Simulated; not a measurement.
# How much do the gradients of AlN with Au replacing Al depend on the method?

Cell: a supercell of AlN (wurtzite type, P6_3mc) built from a COD entry, with the ions relaxed around the defect (PBE).

Space group P3m1 (No. 156); a = 6.2260, c = 9.9620 Å, γ = 120.00°.

| site | Wyckoff | site symmetry | x | y | z |
| --- | --- | --- | --- | --- | --- |
| Au | 1a | 3m. | 0.0000 | 0.0000 | 0.0174 |
| Al2 | 1a | 3m. | 0.0000 | 0.0000 | 0.4925 |
| Al3 | 3d | .m. | 0.9974 | 0.4987 | 0.0000 |
| Al4 | 3d | .m. | 0.9976 | 0.4988 | 0.4998 |
| Al9 | 3d | .m. | 0.1698 | 0.8302 | 0.2556 |
| Al10 | 3d | .m. | 0.1670 | 0.8330 | 0.7406 |
| Al15 | 1c | 3m. | 0.6667 | 0.3333 | 0.2486 |
| Al16 | 1c | 3m. | 0.6667 | 0.3333 | 0.7487 |
| N17 | 1a | 3m. | 0.0000 | 0.0000 | 0.2304 |
| N18 | 1a | 3m. | 0.0000 | 0.0000 | 0.6851 |
| N19 | 3d | .m. | 0.0013 | 0.5007 | 0.1902 |
| N20 | 3d | .m. | 0.9957 | 0.4978 | 0.6874 |
| N25 | 3d | .m. | 0.1698 | 0.8302 | 0.4445 |
| N26 | 3d | .m. | 0.1820 | 0.8180 | 0.9283 |
| N31 | 1c | 3m. | 0.6667 | 0.3333 | 0.4375 |
| N32 | 1c | 3m. | 0.6667 | 0.3333 | 0.9405 |

One atom of each set is listed.

First run. Computed with an electronic-structure code: DFT, PBE, plane waves and PAW, scalar-relativistic, 420 eV cutoff, Γ-centred 4×4×2 k-points, Fermi–Dirac smearing 0.01 eV.

```csv
site,V_zz (10²¹ V/m²),η
Au,-39.4,0.00
Al2,1.09,0.00
Al3,-1.25,0.60
Al4,0.15,0.68
Al9,-1.14,0.48
Al10,1.02,0.12
Al15,0.081,0.00
Al16,0.75,0.00
N17,2.63,0.00
N19,0.26,0.90
N20,-0.66,0.05
N25,-0.78,0.03
N26,7.35,0.11
N32,-0.062,0.00
```

Second run. The same atoms and settings, except that the functional is r2SCAN and the cutoff is 500 eV.

Problem. Given the first result, estimate the second.

Solution. 

| site | V_zz | η | change of V_zz |
| --- | --- | --- | --- |
| Au | -46.8 | 0.00 | -7.41 |
| Al2 | 1.12 | 0.00 | +0.03 |
| Al3 | -1.22 | 0.63 | +0.03 |
| Al4 | 0.18 | 0.51 | +0.03 |
| Al9 | -1.11 | 0.47 | +0.03 |
| Al10 | 1.04 | 0.11 | +0.02 |
| Al15 | 0.090 | 0.00 | +0.01 |
| Al16 | 0.77 | 0.00 | +0.02 |
| N17 | 2.26 | 0.00 | -0.37 |
| N19 | 0.26 | 0.85 | 0.00 |
| N20 | -0.68 | 0.06 | -0.02 |
| N25 | -0.87 | 0.01 | -0.09 |
| N26 | 7.97 | 0.11 | +0.62 |
| N32 | -0.094 | 0.00 | -0.03 |

The largest change of V_zz is on Au, from -39.4 to -46.8. In per cent, |V_zz| changes by +19 on Au, -14 to +8 on N (all sites that start above 2). Where |V_zz| stays above 0.1, η moves most on Al4, from 0.68 to 0.51. The table leaves out 2 of the 16 sites, with |V_zz| up to 0.47; their tensors move by 0.01 at most along any direction. The statements above cover all sites.

The run isn't spin-polarised, and a state with spin may lie lower. The defect repeats with the cell of 32 atoms, so it feels its images: sites between two images don't show the values beside a lone defect, and zeros or small values of η there can come from the images' arrangement. Al and N carry a gradient in the pure host already, so the values there aren't the defect's effect alone. The relaxation keeps the site symmetry 3m of the start, so the impurity can move only along its axis; a distortion that would localise the partly filled state isn't explored. The defect cell has no gap above 0.1 eV on its mesh, so the values can hang on the smearing and the k-mesh. Spin–orbit coupling is left out, which by the program's warning shifts gradients at and beside heavy atoms such as Au by some per cent, and by up to a factor of two.
For the first run: The cell keeps the host's lattice, where the PBE pressure is 9 GPa.
For the second run: With these PAW files V_zz is typically within 2 to 3 % of all-electron values, but misses above 10 % occur on Al, Au.

Time and hardware: of two timed runs behind this (inputs of 32 atoms), the shorter took 92 s of wall time and the longer 2.6 min, on one thread of Arm Neoverse V1. Launch command: `dft run input.yaml --threads 1 --pin off --max-ram 3072MiB --backend cpu --events-out ev --progress --plain --runs-dir out`. The machines were shared with other jobs. The program was a development build.
